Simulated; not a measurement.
**Calculated with an electronic-structure code: MgH2, settings compared**

The command:

```bash
dft run input.yaml --threads 1 --pin off --max-ram 2560MiB --backend cpu --events-out ev --progress --plain --runs-dir out
```

The input file (plane waves):

```yaml
crystal:
  lattice:
    - [4.483676, 0.0, 0.0]
    - [0.0, 4.483676, 0.0]
    - [0.0, 0.0, 2.998349]
  atoms:
    - { symbol: H, position: [0.306, 0.306, 0.0] }
    - { symbol: H, position: [0.194, 0.806, 0.5] }
    - { symbol: H, position: [0.694, 0.694, 0.0] }
    - { symbol: H, position: [0.806, 0.194, 0.5] }
    - { symbol: Mg, position: [0.0, 0.0, 0.0] }
    - { symbol: Mg, position: [0.5, 0.5, 0.5] }
  symmetry: { tolerance: 0.0003 }
kpoints:
  mp_grid: { grid: [4, 4, 6], shift: [0, 0, 0] }
magnetization:
  spin_polarized: false
scf:
  occupations: { method: fermi_dirac }
hamiltonian:
  pseudopotentials: { kind: paw }
  xc: pbe
basis:
  ecutwfc: 420
output:
  forces: true
  stress: true
  eigenvalues: true
```

Origin of the cell: a database entry, scaled a little.

The smearing width isn't typed, so it takes its default of 0.1 eV.

Output of this run (shortened):

```
Pseudopotentials: kind: paw
Pseudopotential: H, paw, valence charge 1, recommended cutoff 420 eV (normal), H.paw
Pseudopotential: Mg, paw, valence charge 10, recommended cutoff 420 eV (normal), Mg.paw
Functional definition: PBE
  exchange = pbe_x(kappa = kappa, mu = beta*pi^2/3)
  correlation = pbe_c(beta = beta)
Crystal: 6 atoms, lattice volume = 60.277 Å³
Basis set: ecut = 420 eV, 1187 PW (Γ), exchange–correlation on 60×60×48 points (8 copies of the dense FFT grid, shifted against one another)
Bands: 18, of which v1, the nominal top of the filled ones, is band 12 counted from 1 (11 counted from 0)
Symmetry: 16 space group operations
Space group: P42/mnm (ITA 136), of the structure as read, at distance tolerance 1.2e-3 Å
k-points: 24 of 96
[… 4 lines left out …]
Initial density: superposition of atomic densities (neutral atoms: chi_scale 0, normalization atom), corrected by the library's trained network
Functional: x = pbe(κ = 0.804, μ = 0.219515), c = pbe(β = 0.066725)
SCF iter   1: F=—  HF=-3912.180310 eV  Δρ=4.33e-4  dr2=4.60e-5
SCF iter   2: F=—  HF=-3912.179897 eV  Δρ=2.08e-4  dr2=8.43e-6
SCF iter   3: F=—  HF=-3912.179938 eV  Δρ=8.72e-5  dr2=1.33e-6
SCF iter   4: F=-3912.179953 eV  HF=-3912.179953 eV  Δρ=1.92e-5  dr2=6.83e-8
SCF iter   5: F=-3912.179954 eV  HF=-3912.179954 eV  Δρ=3.45e-6  dr2=2.49e-9
SCF iter   6: F=-3912.179954 eV  HF=-3912.179954 eV  Δρ=6.97e-7  dr2=1.08e-10
SCF 1 converged in 6 iterations: F = -3912.179954 eV  dr2 = 1.08e-10
SCF converged after 6 iterations
Free energy (F): -3912.179954 eV
Harris-Foulkes:  -3912.179954 eV  (|F-HF|=1.77e-10)
Internal energy: -3912.179954 eV  (E = F + TS)
E sigma→0 (E₀):  -3912.179954 eV
Fermi energy:    3.959752 eV
--- Per-component energies (eV) ---
  E_band       = -748.774612
  E_kinetic    = 208.537365
  E_local      = -3438.124790  (includes V_loc(G=0)·N_el)
  E_nonlocal   = 196.028124
  E_hartree    = 1232.892615
  E_xc         = -95.344599
  E_vxc        = -123.065809  (∫ρ·V_xc dr)
  E_paw        = -586.544091  (= ΣΔE_a)
  E_vpaw       = -57.928761  (= ΣTr[D̂ρ^β])
  E_aug_tail   = -0.005390  (compensation charges beyond the density's cutoff)
  E_ewald      = -1429.619186
  E_smearing   = -0.000000  (= −TS)
  Σ components = -3912.179954   (vs F -3912.179954, Δ=0.00e0)
--- Forces (eV/Å), atoms counted from 1 ---
  atom   1  H     -0.048097    -0.048097     0.000000
  atom   2  H      0.048097    -0.048097     0.000000
  atom   3  H      0.048097     0.048097     0.000000
  atom   4  H     -0.048097     0.048097     0.000000
  atom   5  Mg     0.000000    -0.000000     0.000000
  atom   6  Mg     0.000000     0.000000     0.000000
  max |Σ_I F_I| component: 1.39e-17 eV/Å
--- Stress (GPa, compression-positive) ---
        0.960128       0.000000       0.000000
        0.000000       0.960128       0.000000
        0.000000       0.000000       1.251671
  P = ⅓ Tr σ = 1.0573 GPa (10.573 kbar)
```

The same input was run again with these changes:

1. `scf.convergence.dr2_threshold` default → 1.0e-06; `scf.lower_state_search` default → light
2. `scf.initial_density.chi_scale` default → 0.3; `scf.occupations.method` fermi_dirac → gaussian; `scf.occupations.width` default → 0.2
3. `scf.convergence.dr2_threshold` default → 0.0; `scf.max_iter` default → 60

```json
{"run": "base", "end": "converged", "SCF iterations": "6", "P (GPa)": "1.06", "max force component (eV/Å)": "0.048", "moment (μB)": "–", "ΔE(σ→0) (meV/atom)": "0"}
{"run": "1", "end": "converged", "SCF iterations": "6", "P (GPa)": "1.06", "max force component (eV/Å)": "0.048", "moment (μB)": "–", "ΔE(σ→0) (meV/atom)": "0.00"}
{"run": "2", "end": "converged", "SCF iterations": "6", "P (GPa)": "1.06", "max force component (eV/Å)": "0.048", "moment (μB)": "–", "ΔE(σ→0) (meV/atom)": "0.00"}
{"run": "3", "end": "input refused", "SCF iterations": "0", "P (GPa)": "–", "max force component (eV/Å)": "–", "moment (μB)": "–", "ΔE(σ→0) (meV/atom)": "–"}
```

Energies are compared only where functional, datasets, charge and starting cell are the same.

Run 1: the SCF threshold is loose for forces.
Run 2: wide smearing.

Time of the base run: 1.4 s on 1 thread of Arm Neoverse V1, with other jobs on the host, peak memory 0.27 GiB, from the program's own first density.
